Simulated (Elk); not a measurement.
Li: eigenvalues along the path

```xyz
4
Lattice="4.4544 0.0000 0.0000 0.0000 4.4544 0.0000 0.0000 0.0000 4.4544" Properties=species:S:1:pos:R:3 pbc="T T T"
Li    3.8957    0.5587    2.7859
Li    1.6685    1.6685    1.6685
Li    0.5587    2.7859    3.8957
Li    2.7859    3.8957    0.5587
```

Atoms are numbered in the order listed.

Structure from Materials Project entry mp-604313 (possibly hypothetical), not relaxed further.

Theory: DFT, PBE, all-electron APW+lo, Dirac cores, scalar-relativistic bands (Elk 11.2.3 with local patches).

The runs use a Γ-centred 8×8×8 k mesh, Fermi–Dirac smearing of 0.0272 eV, R·Kmax = 8 on the mean sphere radius, lmax = 10, no spin polarisation; no run of a second program bears this one out, and levels, gaps and moments can depend on Elk's basis and start.

Path points, in fractions of the reciprocal vectors: Γ (0.000, 0.000, 0.000), X (0.000, 0.500, 0.000), M (0.500, 0.500, 0.000), R (0.500, 0.500, 0.500), X1 (0.500, 0.000, 0.000). Levels in eV from the Fermi level; bands 5 to 18, counted from the lowest band of the run. The gap is zero.

```
# k(1/Å) point b5 b6 b7 b8 b9 b10 b11 b12 b13 b14 b15 b16 b17 b18
0.000 Γ -3.52 2.18 2.18 2.18 2.37 2.37 2.37 7.96 7.96 8.31 8.31 8.31 10.22 10.22
0.064 - -3.51 1.78 2.19 2.20 2.31 2.39 2.84 7.72 7.90 8.23 8.26 8.53 10.21 10.22
0.128 - -3.47 1.30 2.20 2.20 2.37 2.43 3.37 7.36 7.75 7.99 8.13 8.84 10.19 10.28
0.192 - -3.41 0.83 2.20 2.22 2.45 2.50 3.89 6.98 7.53 7.65 8.00 9.13 10.16 10.29
0.256 - -3.33 0.39 2.22 2.25 2.55 2.59 4.39 6.61 7.24 7.28 7.91 9.39 10.10 10.29
0.321 - -3.22 -0.04 2.24 2.28 2.67 2.71 4.83 6.25 6.82 7.02 7.89 9.62 10.03 10.29
0.385 - -3.09 -0.44 2.27 2.31 2.80 2.85 5.19 5.90 6.40 6.76 8.00 9.81 9.96 10.29
0.449 - -2.94 -0.81 2.31 2.34 2.95 3.00 5.45 5.58 6.01 6.53 8.25 9.88 9.97 10.31
0.513 - -2.76 -1.17 2.35 2.37 3.11 3.17 5.30 5.60 5.64 6.32 8.61 9.81 10.11 10.38
0.577 - -2.55 -1.49 2.38 2.40 3.26 3.32 5.07 5.32 5.70 6.14 8.99 9.73 10.23 10.52
0.641 - -2.33 -1.80 2.40 2.41 3.39 3.43 4.94 5.08 5.79 5.99 9.31 9.64 10.33 10.47
0.705 X -2.07 -2.07 2.41 2.41 3.46 3.46 4.94 4.94 5.88 5.88 9.52 9.52 10.41 10.41
0.769 - -2.06 -2.06 2.37 2.37 3.40 3.40 5.03 5.03 5.92 5.92 9.39 9.39 10.38 10.38
0.834 - -2.03 -2.03 2.22 2.22 3.31 3.31 5.20 5.20 6.06 6.06 9.08 9.08 10.29 10.29
0.898 - -1.97 -1.97 1.98 1.98 3.26 3.26 5.34 5.34 6.34 6.34 8.71 8.71 10.20 10.20
0.962 - -1.89 -1.89 1.67 1.67 3.28 3.28 5.41 5.41 6.70 6.70 8.34 8.34 10.13 10.13
1.026 - -1.79 -1.79 1.34 1.34 3.34 3.34 5.43 5.43 7.08 7.08 8.01 8.01 10.11 10.11
1.090 - -1.67 -1.67 1.00 1.00 3.43 3.43 5.42 5.42 7.33 7.33 7.82 7.82 10.20 10.20
1.154 - -1.53 -1.53 0.68 0.68 3.55 3.55 5.37 5.37 7.27 7.27 7.89 7.89 10.43 10.43
1.218 - -1.37 -1.37 0.37 0.37 3.67 3.67 5.29 5.29 7.12 7.12 8.01 8.01 10.82 10.82
1.282 - -1.21 -1.21 0.10 0.10 3.79 3.79 5.19 5.19 7.00 7.00 8.08 8.08 11.33 11.33
1.346 - -1.07 -1.07 -0.11 -0.11 3.88 3.88 5.11 5.11 6.94 6.94 8.10 8.10 11.90 11.90
1.411 M -1.00 -1.00 -0.19 -0.19 3.92 3.92 5.08 5.08 6.92 6.92 8.11 8.11 12.26 12.26
1.477 - -1.14 -0.99 -0.18 -0.03 3.86 3.89 5.09 5.14 6.92 6.96 8.09 8.11 11.85 11.89
1.544 - -1.42 -0.94 -0.15 0.31 3.73 3.83 5.13 5.29 6.91 7.09 8.05 8.12 11.16 11.37
1.610 - -1.71 -0.87 -0.09 0.70 3.56 3.73 5.20 5.48 6.88 7.28 8.00 8.11 10.51 10.91
1.677 - -1.99 -0.76 -0.02 1.11 3.38 3.63 5.29 5.70 6.80 7.49 7.99 8.06 9.95 10.53
1.743 - -2.25 -0.63 0.08 1.51 3.20 3.54 5.41 5.90 6.67 7.64 7.89 8.09 9.57 10.24
1.810 - -2.49 -0.47 0.20 1.88 3.03 3.49 5.53 6.08 6.48 7.60 7.71 8.34 9.42 10.05
1.876 - -2.70 -0.27 0.34 2.16 2.87 3.52 5.61 6.20 6.26 7.30 7.77 8.63 9.45 9.95
1.942 - -2.89 -0.05 0.51 2.32 2.73 3.61 5.54 6.08 6.27 7.16 7.85 8.92 9.56 9.93
2.009 - -3.06 0.21 0.69 2.36 2.61 3.69 5.22 6.04 6.41 7.23 7.94 9.18 9.66 9.98
2.075 - -3.20 0.49 0.90 2.35 2.50 3.65 4.76 6.21 6.63 7.40 8.03 9.40 9.67 10.07
2.142 - -3.31 0.80 1.13 2.32 2.41 3.47 4.26 6.55 6.88 7.61 8.12 9.50 9.60 10.17
2.208 - -3.40 1.14 1.38 2.28 2.34 3.20 3.75 7.00 7.16 7.84 8.20 9.20 9.80 10.23
2.275 - -3.47 1.51 1.65 2.25 2.30 2.90 3.26 7.45 7.46 8.06 8.26 8.86 9.99 10.26
2.341 - -3.51 1.90 1.93 2.23 2.27 2.59 2.79 7.76 7.82 8.24 8.29 8.53 10.15 10.24
2.408 Γ -3.52 2.18 2.18 2.18 2.37 2.37 2.37 7.96 7.96 8.31 8.31 8.31 10.22 10.22
2.472 - -3.51 1.97 1.99 2.00 2.39 2.60 2.75 7.78 7.81 8.17 8.43 8.45 10.16 10.21
2.537 - -3.47 1.66 1.71 1.83 2.58 2.92 3.17 7.43 7.57 7.85 8.60 8.68 10.07 10.17
2.601 - -3.41 1.36 1.46 1.66 2.76 3.24 3.61 7.01 7.35 7.47 8.77 8.90 10.01 10.14
2.665 - -3.33 1.08 1.23 1.50 2.92 3.55 4.07 6.55 7.09 7.16 8.94 9.11 10.00 10.07
2.729 - -3.22 0.83 1.03 1.36 3.04 3.82 4.54 6.09 6.77 7.05 9.11 9.30 9.62 10.06
2.794 - -3.09 0.61 0.85 1.23 3.11 4.00 4.94 5.72 6.55 7.02 9.09 9.30 9.48 10.17
2.858 - -2.94 0.42 0.70 1.12 3.12 4.05 4.87 5.87 6.47 7.09 8.58 9.50 9.67 10.24
2.922 - -2.76 0.26 0.56 1.02 3.08 3.95 4.48 6.37 6.45 7.26 8.16 9.70 9.86 10.34
2.987 - -2.56 0.12 0.46 0.93 3.00 3.74 4.05 6.31 6.96 7.51 8.04 9.91 10.05 10.49
3.051 - -2.33 0.01 0.37 0.86 2.88 3.49 3.65 5.92 7.59 7.85 8.26 10.11 10.26 10.69
3.115 - -2.09 -0.07 0.30 0.79 2.74 3.21 3.26 5.40 8.24 8.25 8.70 10.30 10.48 10.94
3.179 - -1.82 -0.12 0.26 0.73 2.59 2.92 2.94 4.84 8.70 8.91 9.25 10.50 10.71 11.24
3.244 - -1.53 -0.14 0.23 0.67 2.44 2.61 2.69 4.28 9.19 9.59 9.87 10.70 10.95 11.56
3.308 - -1.22 -0.15 0.22 0.61 2.29 2.35 2.45 3.73 9.71 10.28 10.53 10.91 11.20 11.91
3.372 - -0.90 -0.12 0.22 0.55 2.14 2.16 2.25 3.21 10.25 10.94 11.12 11.23 11.45 12.28
3.437 - -0.57 -0.07 0.23 0.47 1.98 2.05 2.08 2.72 10.78 11.34 11.53 11.68 11.95 12.64
3.501 - -0.26 -0.01 0.23 0.38 1.89 1.95 1.95 2.29 11.28 11.55 11.87 11.92 12.64 12.98
3.565 - 0.01 0.08 0.23 0.28 1.84 1.87 1.88 1.97 11.69 11.76 11.98 12.02 13.17 13.22
3.630 R 0.17 0.17 0.17 0.17 1.84 1.84 1.84 1.84 11.93 11.93 11.93 11.93 13.35 13.35
3.696 - 0.04 0.04 0.26 0.26 1.85 1.85 1.94 1.94 11.71 11.71 12.00 12.00 13.19 13.19
3.763 - -0.16 -0.16 0.32 0.32 1.87 1.87 2.19 2.19 11.36 11.36 11.89 11.89 12.77 12.77
3.829 - -0.40 -0.40 0.40 0.40 1.92 1.92 2.54 2.54 10.91 10.91 11.58 11.58 12.31 12.31
3.896 - -0.64 -0.64 0.50 0.50 1.98 1.98 2.95 2.95 10.39 10.39 11.07 11.07 11.94 11.94
3.962 - -0.87 -0.87 0.63 0.63 2.06 2.06 3.40 3.40 9.83 9.83 10.48 10.48 11.65 11.65
4.028 - -1.09 -1.09 0.78 0.78 2.16 2.16 3.87 3.87 9.25 9.25 9.90 9.90 11.40 11.40
4.095 - -1.30 -1.30 0.96 0.96 2.27 2.27 4.36 4.36 8.66 8.66 9.37 9.37 11.17 11.17
4.161 - -1.48 -1.48 1.15 1.15 2.40 2.40 4.83 4.83 8.08 8.08 8.91 8.91 10.96 10.96
4.228 - -1.63 -1.63 1.37 1.37 2.55 2.55 5.25 5.25 7.52 7.52 8.56 8.56 10.78 10.78
4.294 - -1.77 -1.77 1.60 1.60 2.71 2.71 5.56 5.56 7.00 7.00 8.38 8.38 10.63 10.63
4.361 - -1.88 -1.88 1.83 1.83 2.88 2.88 5.66 5.66 6.56 6.56 8.42 8.42 10.51 10.51
4.427 - -1.96 -1.96 2.05 2.05 3.06 3.06 5.54 5.54 6.24 6.24 8.67 8.67 10.42 10.42
4.494 - -2.02 -2.02 2.24 2.24 3.24 3.24 5.28 5.28 6.03 6.03 9.04 9.04 10.38 10.38
4.560 - -2.06 -2.06 2.36 2.36 3.39 3.39 5.04 5.04 5.92 5.92 9.38 9.38 10.38 10.38
4.627 X -2.07 -2.07 2.41 2.41 3.46 3.46 4.94 4.94 5.88 5.88 9.52 9.52 10.41 10.41
5.624 R 0.17 0.17 0.17 0.17 1.84 1.84 1.84 1.84 11.93 11.93 11.93 11.93 13.35 13.35
5.688 - 0.05 0.05 0.24 0.24 1.87 1.87 1.91 1.91 11.72 11.72 11.99 11.99 13.25 13.25
5.753 - -0.10 -0.10 0.25 0.25 2.01 2.01 2.05 2.05 11.41 11.41 11.81 11.81 13.03 13.03
5.817 - -0.27 -0.27 0.21 0.21 2.24 2.24 2.25 2.25 10.98 10.98 11.39 11.39 12.80 12.80
5.881 - -0.43 -0.43 0.15 0.15 2.48 2.48 2.54 2.54 10.46 10.46 10.84 10.84 12.61 12.61
5.945 - -0.57 -0.57 0.07 0.07 2.73 2.73 2.90 2.90 9.88 9.88 10.27 10.27 12.46 12.46
6.009 - -0.70 -0.70 0.00 0.00 3.00 3.00 3.29 3.29 9.27 9.27 9.72 9.72 12.36 12.36
6.073 - -0.81 -0.81 -0.07 -0.07 3.26 3.26 3.71 3.71 8.66 8.66 9.21 9.21 12.29 12.29
6.137 - -0.89 -0.89 -0.12 -0.12 3.51 3.51 4.14 4.14 8.07 8.07 8.77 8.77 12.25 12.25
6.201 - -0.96 -0.96 -0.16 -0.16 3.72 3.72 4.56 4.56 7.53 7.53 8.42 8.42 12.24 12.24
6.265 - -0.99 -0.99 -0.18 -0.18 3.87 3.87 4.92 4.92 7.10 7.10 8.19 8.19 12.24 12.24
6.330 M -1.00 -1.00 -0.19 -0.19 3.92 3.92 5.08 5.08 6.92 6.92 8.11 8.11 12.26 12.26
6.388 - -1.06 -1.06 -0.12 -0.12 3.89 3.89 5.11 5.11 6.94 6.94 8.10 8.10 11.93 11.93
6.447 - -1.18 -1.18 0.06 0.06 3.81 3.81 5.18 5.18 6.99 6.99 8.08 8.08 11.41 11.41
6.506 - -1.33 -1.33 0.30 0.30 3.70 3.70 5.27 5.27 7.08 7.08 8.03 8.03 10.93 10.93
6.565 - -1.48 -1.48 0.57 0.57 3.58 3.58 5.35 5.35 7.22 7.22 7.93 7.93 10.54 10.54
6.623 - -1.61 -1.61 0.86 0.87 3.47 3.47 5.41 5.41 7.33 7.33 7.81 7.81 10.27 10.27
6.682 - -1.73 -1.73 1.17 1.17 3.38 3.38 5.44 5.44 7.23 7.23 7.88 7.88 10.14 10.14
6.741 - -1.83 -1.83 1.48 1.48 3.30 3.30 5.44 5.44 6.93 6.93 8.13 8.13 10.11 10.11
6.800 - -1.92 -1.92 1.78 1.78 3.26 3.26 5.40 5.40 6.57 6.57 8.46 8.46 10.15 10.15
6.859 - -1.99 -1.99 2.05 2.05 3.26 3.26 5.32 5.32 6.25 6.25 8.80 8.80 10.22 10.22
6.917 - -2.03 -2.03 2.25 2.25 3.32 3.32 5.18 5.18 6.02 6.02 9.14 9.14 10.31 10.31
6.976 - -2.06 -2.06 2.37 2.37 3.41 3.41 5.01 5.01 5.91 5.91 9.41 9.41 10.38 10.38
7.035 X1 -2.07 -2.07 2.41 2.41 3.46 3.46 4.94 4.94 5.88 5.88 9.52 9.52 10.41 10.41
```

Cost: the Elk run behind this (4 atoms in its input) took 14 min on one thread of Intel Xeon Platinum 8375C (Ice Lake). Command: `OMP_NUM_THREADS=1 elk`. The host was shared with other jobs, which can slow a run.
